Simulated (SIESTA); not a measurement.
**TiNi in SIESTA: the effect of fixed moment**

The system is TiNi.

```
Ni Ti
1.0
     2.98807    0.00000    0.00000
     0.00000    2.98807    0.00000
     0.00000    0.00000    2.98807
Ni Ti
1 1
Direct
  0.00000 0.00000 0.00000
  0.50000 0.50000 0.50000
```

The cell comes from a database or a generator and needn't be the stable form of this composition.

Alike in all runs:

```yaml
Program: SIESTA 5.4.2
Task: single point
Functional: PBE
Potentials_or_basis: PseudoDojo 0.4 standard (PBE files)
Basis: DZP (energy shift 0.003 Ry; two zetas on semicore shells)
Grid_cutoff: 800 Ry
Energy_shift: 0.003 Ry
k_mesh: 9 × 9 × 9
Occupations: fermi-dirac, width 0.05 eV
Spin: collinear spin, ferromagnetic start
Starting_moments: "[1.0, 1.0] μB"
```

**Question.** One run gave: energy over the lowest run 142.4 meV/atom; pressure 6.5 GPa. Which fixed moment did it use?
A. 0
B. 2
C. 1

**Answer.** B.

```csv
fixed moment,energy over the lowest run (meV/atom),pressure (GPa)
0,0.0,2.6
1,26.0,3.7
2,142.4,6.5
```

Caveats: short orbitals over semicore shells can move pressures by several GPa; the basis of atomic orbitals isn't converged, which shifts pressures, moduli and gaps; the total moment is fixed, so each spin has its own Fermi level; the moment is held away from its start (some runs).

Run times: 3 timed runs behind this (PBE single point; inputs of 2 atoms) took 2.7 to 3 min of wall time each, on one thread of Arm Neoverse V1. The hosts were shared with other jobs.
